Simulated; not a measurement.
# B4C: the band gap up the ladder of functionals

An exercise on one series of results from a longer session: the logs are not shown, and one member is left open.

Code: an electronic-structure code. PAW datasets, plane waves. No spin polarisation and no zero-point or thermal motion.

## The system as given

The cell was relaxed beforehand with r2SCAN.

Space group R-3m (No. 166), trigonal; conventional cell a = 5.633 Å, c = 12.075 Å, 7.37 Å³ an atom. B has 1 C at 1.66 Å and 5 B at 1.75–1.79 Å; B has 6 B at 1.71–1.82 Å; C has 1 C at 1.33 Å and 3 B at 1.66 Å; C has 2 C at 1.33 Å.

As a file:

Space group R-3m:H (No. 166). a = 5.633 Å, b = 5.633 Å, c = 12.075 Å, α = 90.00°, β = 90.00°, γ = 120.00°
```tsv
atom	site	symmetry	x	y	z
B	18h	.m	0.0014	0.5007	0.3071
B	18h	.m	0.1175	0.5587	0.5528
C	6c	3m	0.3333	0.6667	0.2764
C	3b	-3m	0.3333	0.6667	0.1667
```

Set-up of the first run:

input.yaml

```yaml
crystal:
  lattice:
    - [2.8162512454, 1.6259634146, 4.0251486981]
    - [-2.8162512454, 1.6259634146, 4.0251486981]
    - [0.0, -3.2519268293, 4.0251486981]
  atoms:
    - { symbol: B, position: [0.3084668584, 0.8064228081, 0.8064228081] }
    - { symbol: B, position: [0.8064228081, 0.8064228081, 0.3084668584] }
    - { symbol: B, position: [0.8064228081, 0.3084668584, 0.8064228081] }
    - { symbol: B, position: [0.6915331416, 0.1935771919, 0.1935771919] }
    - { symbol: B, position: [0.1935771919, 0.1935771919, 0.6915331416] }
    - { symbol: B, position: [0.1935771919, 0.6915331416, 0.1935771919] }
    - { symbol: B, position: [0.6702486198, 0.9940660898, 0.9940660898] }
    - { symbol: B, position: [0.9940660898, 0.9940660898, 0.6702486198] }
    - { symbol: B, position: [0.9940660898, 0.6702486198, 0.9940660898] }
    - { symbol: B, position: [0.3297513802, 0.0059339102, 0.0059339102] }
    - { symbol: B, position: [0.0059339102, 0.0059339102, 0.3297513802] }
    - { symbol: B, position: [0.0059339102, 0.3297513802, 0.0059339102] }
    - { symbol: C, position: [0.6097615056, 0.6097615056, 0.6097615056] }
    - { symbol: C, position: [0.3902384944, 0.3902384944, 0.3902384944] }
    - { symbol: C, position: [0.5, 0.5, 0.5] }
kpoints:
  mp_grid: { grid: [6, 6, 6] }
  band_path:
    path:
      - [[0.0, 0.0, 0.0], [0.5, 0.5, 0.5], [0.7245489830726, 0.2754510169274, 0.5]]
      - [[0.5, -0.2754510169274, 0.2754510169274], [0.5, -5.668880374226e-18, -4.100837683493e-17], [0.0, 0.0, 0.0], [0.3877255084637, -0.3877255084637, -1.922008983869e-19]]
      - [[0.6122744915363, -1.133776074845e-17, 0.3877255084637], [0.5, -1.133776074845e-17, 0.5], [0.0, 0.0, 0.0]]
    npoints: 10
hamiltonian:
  xc: pbe
scf:
  occupations: { method: fermi_dirac, width: 0.02 }
  n_extra_bands: 7
output:
  forces: true
  stress: true
  eigenvalues: true
  write_density: true
  write_potential: true
  elf: true
  volumetric_format: npy
```

Among the steps run: Band structure with PBE; Single point with r2SCAN; Single point with HSE06; PBE0 at the same geometry.

One table of the session follows, with a row left open; its other results are not shown here.

| level | gap (eV) |
| --- | --- |
| PBE | 1.57 |
| r2SCAN | 1.78 |
| HSE06 | ? |
| PBE0 | 3.24 |

Estimate the missing values for HSE06.

As computed: gap (eV): 2.52. In the column «gap (eV)» it lies between r2SCAN (1.78) and PBE0 (3.24).

Meshes: PBE 6×6×6, r2SCAN 6×6×6, HSE06 4×4×4, PBE0 4×4×4

Against HSE06, PBE is short by 0.95 eV, at 62 % of it, and r2SCAN 71 %. PBE0 lies 0.72 eV above HSE06, which differs from it by screening the long-range exchange.

To keep in mind: Warnings in the runs' records: stress scf threshold loose, stress exchange threshold loose.

Wall time of the runs with 15 atoms in the input: PBE band structure, 13 s; r2SCAN single point, 16 s; PBE0 single point, 57 s; HSE06 single point, 57 s. They ran on one NVIDIA H100 GPU, with 2 threads of AMD EPYC 7R13 (Zen 3). This isn't a like-for-like benchmark. The hosts were shared, so the times are rough. The program was a development build.
